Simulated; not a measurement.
## The Ni–Pt system

All numbers below come from an electronic-structure code, DFT r2SCAN, scalar-relativistic, plane waves, PAW. All cells share a 500 eV cutoff and Γ-centred k meshes spaced at most 0.3 Å⁻¹ (0.19 for metals, 2π included).

Formation energies are uncorrected and refer to the lowest elemental structures computed at the same level.

These are static lattice energies at zero pressure. The comparison covers the computed candidates alone. For metals, differences of a few meV/atom aren't resolved. Spin–orbit coupling is left out. The magnetic state reached may not be the lowest.

| phase | x(Pt) | lowest structure | tried | V (Å³/atom) | ΔE_f (eV/atom) | above hull (eV/atom) | gap on mesh (eV) | net m per atom / largest site m (μB) |
| --- | --- | --- | --- | --- | --- | --- | --- | --- |
| Ni3Pt | 0.250 | Pm-3m (No. 221) | 2 | 11.9 | -0.090 | 0.000 | 0.00 | 0.72 / 0.91 |
| NiPt | 0.500 | P4/mmm (No. 123) | 2 | 13.1 | -0.130 | 0.000 | 0.00 | 0.64 / 0.97 |
| NiPt2 | 0.667 | Pn-3m (No. 224) | 1 | 21.9 | 1.830 | 1.926 | 0.00 | - |
| NiPt3 | 0.750 | Pm-3m (No. 221) | 1 | 14.3 | -0.078 | 0.000 | 0.00 | 0.40 / 1.02 |

On the hull: Ni3Pt, NiPt, NiPt3. The deepest is NiPt at -0.130 eV/atom.

NiPt2 would gain 1926 meV/atom by parting into 33 % NiPt + 67 % NiPt3 (shares of atoms).

Time and hardware: 15 of the runs behind this took 7.5 s to 18 min of wall time each (median 4.1 min), on 1 to 4 threads of various Arm Neoverse and Intel Xeon processors (where recorded). Launch command of the longest: `dft run input.yaml --threads 1 --pin off --max-ram 2560MiB --backend cpu --events-out ev --progress --plain --runs-dir out`. Some hosts were shared, and the program was a development build.
